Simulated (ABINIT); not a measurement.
Crystal: LuAs.

```
CELL_PARAMETERS angstrom
0.00000 2.83819 2.83819
2.83819 0.00000 2.83819
2.83819 2.83819 0.00000
ATOMIC_POSITIONS crystal
Lu 0.50000 0.50000 0.50000
As 0.00000 0.00000 0.00000
```

The cell is a database's computed one.

* Program: ABINIT 10.8.3 (patched build)
* Task: relaxation of cell and atoms
* Functional: PBEsol
* Potentials or basis: PseudoDojo NC SR PBEsol v0.4.1 standard
* Cutoff: 1361 eV
* k mesh: 6 × 6 × 6
* Occupations: fermi-dirac, width 0.05 eV
* Spin: no spin polarisation

At the start: pressure -2.8 GPa; volume 22.86 Å³/atom.

Q: How do energy, volume and symmetry change on relaxing?

A: Over 4 steps the energy falls by 7.2 meV/atom and the volume is 22.06 Å³/atom (-3.5 %); space group Fm-3m (No. 225, to 0.05 Å).

Step by step:
| step | energy change (eV) | largest force (eV/Å) | pressure (GPa) | volume (Å³) |
| --- | --- | --- | --- | --- |
| 1 | 0.0000 | 0.0000 | -2.79 | 45.73 |
| 2 | -0.0060 | 0.0000 | -2.16 | 45.34 |
| 3 | -0.0144 | 0.0000 | 0.07 | 44.08 |
| 4 | -0.0144 | 0.0000 | 0.00 | 44.11 |

Final structure:
```
Lu As
1.0
     0.00000    2.80445    2.80445
     2.80445    0.00000    2.80445
     2.80445    2.80445    0.00000
Lu As
1 1
Direct
  0.50000 0.50000 0.50000
  0.00000 0.00000 0.00000
```

The PBEsol cell relaxation behind this (2 atoms in its input) took 10 min (wall time) on one thread of Arm Neoverse V1. Launch command: `abinit run.abi > log 2>&1`. The host was shared with other jobs.
